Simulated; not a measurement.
## VS2 (P6_3/mmc)

Level of theory: DFT PBE+D3(BJ), scalar-relativistic, plane waves, PAW.

Cutoff 420 eV; k points 12×12×4 on the computed 6-atom cell (Γ-centred); Gaussian smearing, width 0.10 eV; no spin polarisation.

The structure is relaxed at this level of theory with its symmetry kept. This form isn't the usual stable structure of the compound.

```cif
data_structure
_symmetry_space_group_name_H-M 'P6_3/mmc'
_symmetry_Int_Tables_number 194
_cell_length_a 3.1340
_cell_length_b 3.1340
_cell_length_c 12.5338
_cell_angle_alpha 90.000
_cell_angle_beta 90.000
_cell_angle_gamma 120.000
_cell_volume 106.61
loop_
_atom_site_label
_atom_site_type_symbol
_atom_site_symmetry_multiplicity
_atom_site_Wyckoff_symbol
_atom_site_fract_x
_atom_site_fract_y
_atom_site_fract_z
_atom_site_occupancy
V1 V 2 a 0.00000 0.00000 0.00000 1
S1 S 4 f 0.33333 0.66667 0.88249 1
```

| Item | Value |
| --- | --- |
| Space group | P6_3/mmc (No. 194) |
| Volume per atom | 17.77 Å³ |
| Kohn–Sham band gap | none (metal) |
| Density of states at the Fermi level | 4.25 states/eV per cell |
| Löwdin character within 0.5 eV of the Fermi level | V 3d 73 %, S 3p 24 % |
| Bader charges (e) | V (2 in the cell) 1.43, S (4 in the cell) -0.72 |

A ferromagnetic start lost its moments in a first run, so spin was left out; other magnetic orders weren't tried.

Cost: 1 run of about 0.95 core-minutes, on Intel Xeon 6975P-C (Granite Rapids) (shared hosts).